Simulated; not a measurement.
The system is VAu4.

```
CELL_PARAMETERS angstrom
-3.24553 3.24553 2.01503
3.24553 -3.24553 2.01503
3.24553 3.24553 -2.01503
ATOMIC_POSITIONS crystal
Au 0.20474 0.60342 0.80816
Au 0.79526 0.39658 0.19184
Au 0.60342 0.79526 0.39867
Au 0.39658 0.20474 0.60133
V 0.00000 0.00000 0.00000
```

The cell is a database's computed one.

* Program: an electronic-structure code
* Task: single point
* Functional: PBE
* Potentials or basis: built-in PAW
* Cutoff: 420 eV (not typed: the program's choice for these potentials)
* k mesh: 8 × 8 × 8
* Occupations: fermi-dirac, width 0.05 eV
* Spin: collinear spin, ferromagnetic start
* Starting moments: [0.0, 0.0, 0.0, 0.0, 2.0] μB

On this cell: pressure 1.7 GPa; largest force 0.065 eV/Å; net moment 1.92 μB per cell; site moments Au -0.00; V +1.83 μB; band gap on the k mesh none (metal or under the smearing width).

The same run follows on a disturbed copy (atoms moved at random, drawn with an rms of 0.05 Å):

```
Au V
1.0
    -3.24553    3.24553    2.01503
     3.24553   -3.24553    2.01503
     3.24553    3.24553   -2.01503
Au V
4 1
Direct
  0.20072 0.60442 0.80588
  0.80104 0.39818 0.19509
  0.60576 0.79895 0.40458
  0.38006 0.19025 0.60286
  0.98929 0.99720 0.99613
```

**Question.** What changes?

**Answer.** The energy (extrapolated to zero smearing) moves by +6.3 meV/atom; pressure 2.0 GPa; largest force 0.464 eV/Å; net moment 1.94 μB per cell; site moments Au -0.00; V +1.84 μB; band gap on the k mesh none (metal or under the smearing width).

Forces on the atoms (eV/Å):
```
Au   0.146  0.223 -0.098
Au   0.041 -0.302 -0.169
Au  -0.277 -0.139 -0.203
Au   0.082 -0.033  0.455
V    0.008  0.252  0.016
```

Stress tensor (GPa, compression positive):
```
 1.87 -0.07  0.05
-0.07  1.88  0.28
 0.05  0.28  2.17
```

Run times: of two timed runs behind this (PBE single point; inputs of 5 atoms), the shorter took 20 s of wall time and the longer 2.6 min, on 2 threads of AMD EPYC 7B13 (Zen 3). Launch command: `dft run input.yaml --threads 2 --pin off --max-ram 5120MiB --backend cpu --events-out ev --progress --plain --runs-dir out`. The hosts were shared with other jobs. The program was a development build.
